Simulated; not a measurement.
## Field gradients of YbH2 from run to run

Cell of run 1: a COD entry.

```
Yb H
1.0
     5.87100    0.00000    0.00000
     0.00000    3.56100    0.00000
     0.00000    0.00000    6.76300
Yb H
4 8
Direct
  0.24000 0.25000 0.11000
  0.26000 0.75000 0.61000
  0.74000 0.25000 0.39000
  0.76000 0.75000 0.89000
  0.00400 0.25000 0.74200
  0.49600 0.75000 0.24200
  0.50400 0.25000 0.75800
  0.99600 0.75000 0.25800
  0.24000 0.25000 0.43000
  0.26000 0.75000 0.93000
  0.74000 0.25000 0.07000
  0.76000 0.75000 0.57000
```

Atoms are numbered from 1 in the order listed; like atoms form one site, named after its first atom.

Relaxed positions (PBE, cell held):

```
CELL_PARAMETERS angstrom
5.87100 0.00000 0.00000
0.00000 3.56100 0.00000
0.00000 0.00000 6.76300
ATOMIC_POSITIONS crystal
Yb 0.25834 0.25000 0.11125
Yb 0.24166 0.75000 0.61125
Yb 0.75834 0.25000 0.38875
Yb 0.74166 0.75000 0.88875
H 0.02936 0.25000 0.82184
H 0.47064 0.75000 0.32184
H 0.52936 0.25000 0.67816
H 0.97064 0.75000 0.17816
H 0.14188 0.25000 0.42906
H 0.35812 0.75000 0.92906
H 0.64188 0.25000 0.07094
H 0.85812 0.75000 0.57094
```

All runs are DFT with the program (plane waves and PAW, scalar-relativistic unless spin–orbit coupling is named, Γ-centred meshes, Fermi–Dirac smearing where given) in this cell.

Run 1: PBE, atoms as given; 420 eV, 6×9×5 k-points, smearing 0.05 eV.
Run 2: PBE, atoms relaxed; 420 eV, 6×9×5 k-points, smearing 0.05 eV.
Run 3: r2SCAN, at the relaxed atoms; 500 eV, 6×9×5 k-points, smearing 0.05 eV.

| run | Yb V_zz (η) | H5 V_zz (η) | H9 V_zz (η) |
| --- | --- | --- | --- |
| 1 | 19.81 (0.15) | -0.19 (0.01) | -0.49 (0.25) |
| 2 | ? | ? | ? |
| 3 | -6.14 (0.80) | -0.043 (0.54) | 0.10 (0.86) |

V_zz in 10²¹ V/m².

Q: Estimate the row of run 2.

A: Yb: -5.94 (0.72); H5: -0.042 (0.59); H9: 0.10 (0.83). It lies nearest to run 3, from whose tensors on these sites it differs by 0.41 at most (largest principal value of the difference, on Yb). Taken one at a time, the positions of the atoms (as given or relaxed) move the tensors on these sites by up to 17.88 (largest principal value of the change, on Yb), the functional (r2SCAN with its higher cutoff) by 0.41 (Yb). On some sites the largest principal value moves to another axis from run to run, and the sign of V_zz can flip with it.

Without spin–orbit coupling the gradients at and beside Yb can be off by some per cent, at some sites by more. Semilocal functionals can leave a metal where correlation in the d or f shell opens a gap in the real compound, and that would change the values at and beside Yb. In runs 2, 3 the gap is small for the k-mesh or the smearing, and small gradients can still move by 0.1 × 10²¹ V/m² or more. In run 1 there is no gap above 0.1 eV, so the gradients can move by 10 % or more with the k-mesh. Run 1: The values hang on the deposited positions: relaxing the atoms moves V_zz on Yb from 19.81 to -5.94, on H5 from -0.19 to -0.042, on H9 from -0.49 to 0.10.

Run times: 3 timed runs behind this (inputs of 12 atoms) took 57 s to 4.9 min of wall time each, on one thread of Arm Neoverse V1. Launch command: `dft run input.yaml --threads 1 --pin off --max-ram 2560MiB --backend cpu --events-out ev --progress --plain --runs-dir out`. The hosts were shared, so the times are rough. The program was a development build.
